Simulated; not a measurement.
## FeAgO₂: does the functional change the magnetic order?

```
Fe Ag O
1.0
     3.03900    0.00000    0.00000
    -1.51950    2.63185    0.00000
     0.00000    0.00000   12.39500
Fe Ag O
2 2 4
Direct
  0.00000 0.00000 0.00000
  0.00000 0.00000 0.50000
  0.33333 0.66667 0.25000
  0.66667 0.33333 0.75000
  0.33333 0.66667 0.08330
  0.66667 0.33333 0.58330
  0.33333 0.66667 0.41670
  0.66667 0.33333 0.91670
```

The same starts (parallel, antiparallel patterns that fit this cell, and no moments) were run with plane-wave PAW DFT (atoms fixed, collinear spin, no spin-orbit coupling; 10×10×3 Γ-centred mesh, fermi-dirac occupations of width 0.050 eV) at these levels: PBE, 420 eV; PBE with U_eff = 4.0 eV on Fe d (all-electron-ortho-atomic projectors), 420 eV.

Task: How do order, exchange and moments depend on the level?

Result: The runs give, at zero smearing:

```tsv
level	lowest state	mean moment on Fe (μB)	parallel less best compensated antiparallel (meV per Fe)	gain over no moments (meV per Fe)
PBE	antiparallel, compensated	3.67	+24	402
PBE + U	antiparallel, compensated	3.93	+9	1940
```

Site moments are taken in small spheres that don't touch (radius about 0.4 of the atom's shortest bond), so those of the magnetic atoms read low. Both levels favour antiparallel moments: the difference runs from +9 to +24 meV per Fe. The moment grows from 3.67 μB under PBE to 3.93 μB under PBE + U.

The cell is that of a Crystallography Open Database entry, unchanged. Note on the entry: the entry's cell lengths or inner coordinates differ somewhat from later room-temperature determinations.

Caveats: only orders that fit this cell were tried, so the true order may need a larger cell or canted moments; atoms and cell are held at the entry's values; differences under about 5 meV per magnetic atom weren't tested against a denser mesh or another U, and are taken as unresolved; the U is a value in common use, not computed for this crystal; the state without moments isn't the paramagnet, so the last column is no ordering energy, and a U inflates it; the entry's cell stands up to +7 GPa off zero pressure at these levels; the nearest magnetic pairs stand parallel in every state found, so their coupling isn't measured; the nearest magnetic atoms form triangles, which frustrates antiparallel coupling, so the true order may be non-collinear or need another cell.
